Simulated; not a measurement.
YbNi2: the effect of target pressure

YbNi2:

```xyz
6
Lattice="0.0000 3.5495 3.5495 3.5495 0.0000 3.5495 3.5495 3.5495 0.0000" Properties=species:S:1:pos:R:3 pbc="T T T"
Yb    5.3243    5.3243    5.3243
Yb    3.5495    3.5495    3.5495
Ni    2.6621    0.8874    2.6621
Ni    2.6621    2.6621    0.8874
Ni    0.8874    2.6621    2.6621
Ni    0.8874    0.8874    0.8874
```

Alike in all runs:

| Property | Result |
| --- | --- |
| Program | unnamed code |
| Task | relaxation of cell and atoms |
| Functional | r2SCAN |
| Potentials or basis | built-in PAW |
| Cutoff | 500 eV (not typed: the program's choice for these potentials) |
| k mesh | 7 × 7 × 7 |
| Occupations | fermi-dirac, width 0.05 eV |
| Spin | collinear spin, ferromagnetic start |
| Starting moments | [1.0, 1.0, 1.0, 1.0, 1.0, 1.0] μB |

Each run relaxes the cell or the atoms first.

```csv
target pressure,relaxed volume (Å³/atom),moment (μB)
0 GPa,14.61,1.22
2 GPa,14.39,1.20
5 GPa,14.07,1.15
10 GPa,?,?
20 GPa,12.90,0.95
30 GPa,12.34,0.78
```

Q: What does the run with target pressure 10 GPa give?

A: Relaxed volume 13.62 Å³/atom; moment 1.09 μB.

Worked out: In Murnaghan's law V^(-B') rises as a straight line in P. The other rows fit best with B' = 4.2, V0 = 14.61 Å³/atom and B0 = 122 GPa, which gives 13.62 Å³/atom at 10 GPa, against the run's 13.62. A parabola through the other rows of the moment, of slope -0.0136 μB per GPa there, gives 1.09 μB, against the run's 1.09.

Caveats: the magnetic or orbital state may not be the lowest; the plane-wave basis is chosen anew once the cell has moved, so the energies of steps on either side of that aren't comparable; without U or exact exchange the f levels are misplaced, which can shift volumes; the PAW data sets come from PBE, with cores solved anew for the run's functional, which leaves a small shift of forces and pressure; the volume moved by over 15 % (some runs).

Timing: 6 timed runs behind this (r2SCAN cell relaxation; inputs of 6 atoms) took 2.4 to 5.2 min of wall time each (median 4.2 min), on 2 threads of Intel Xeon Platinum 8259CL (Skylake/Cascade Lake). Launch command: `dft run input.yaml --threads 2 --pin off --max-ram 5632MiB --backend cpu --events-out ev --progress --plain --runs-dir out`. The hosts were shared with other jobs. The program was a development build.
